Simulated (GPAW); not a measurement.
Runs of GPAW 26.7.0 on TiSi. Symmetry: Amm2, No. 38, orthorhombic system. The conventional cell has a = 3.799 Å, b = 3.613 Å, c = 4.279 Å, α = 90.00°, β = 90.00°, γ = 90.00°. Ti (site symmetry mm2) has 8 Si at 2.62 to 2.90 Å and 4 Ti at 2.80 Å as nearest neighbours. Si (site symmetry mm2) has 8 Ti at 2.62 to 2.90 Å and 4 Si at 2.80 Å as nearest neighbours. The cell comes from a database or a generator and needn't be the stable form of this composition.

| task | level | potentials or basis | cell | k mesh | band path | band points | gap on the mesh (eV) | pressure (GPa) | V0 of scaled cells (Å³/atom) | B0 (GPa) | largest force (eV/Å) |
| --- | --- | --- | --- | --- | --- | --- | --- | --- | --- | --- | --- |
| band structure | LDA | the program's PAW data sets (release 1.2.1) made for this functional, pw | as given | 6 × 8 × 8 | GXSRAZGYX1A1TY,ZT | 60 | - | -7.6 | - | - | (a) |
| equation of state | PBEsol | PAW data sets generated in the run's folder for this functional, pw | as given | 7 × 10 × 10 | - | - | - | - | (b) | 147 | - |
| equation of state | LDA | the program's PAW data sets (release 1.2.1) made for this functional, pw | as given | 6 × 8 × 8 | - | - | - | - | 13.95 | 152 | - |
| single point | PBEsol | PAW data sets generated in the run's folder for this functional, pw | as given | 7 × 10 × 10 | - | - | none | -4.3 | - | - | (c) |
| band structure | PBEsol | PAW data sets generated in the run's folder for this functional, pw | as given | 6 × 8 × 8 | GXSRAZGYX1A1TY,ZT | 60 | - | -4.1 | - | - | 0.03 |
| single point | PBEsol | PAW data sets generated in the run's folder for this functional, pw | atoms moved at random, drawn with an rms of 0.05 Å | 7 × 10 × 10 | - | - | none | -4.3 | - | - | 0.07 |

Alike in all rows: no spin polarisation; cutoff (eV) 600; smearing fermi-dirac 0.05 eV.

**Question.** Fill in the values left out.

**Answer.** (a) 0.02; (b) 14.29; (c) 0.04.

Caveats: the cell was scaled at fixed shape and fractional positions, which overstates the stiffness of a crystal with free parameters, most of all of layers and chains (some runs).

A gap of «none» marks a metal or a gap under the smearing width.

Wall-clock times with 2 atoms in the input: LDA band structure, 28 s; PBEsol band structure, 29 s; PBEsol single point (2 runs), 30 to 77 s each; LDA equation of state, 2.3 min; PBEsol equation of state, 3.5 min. They ran on one thread of Arm Neoverse V2. This isn't a like-for-like benchmark. The hosts were shared, so the times are rough.
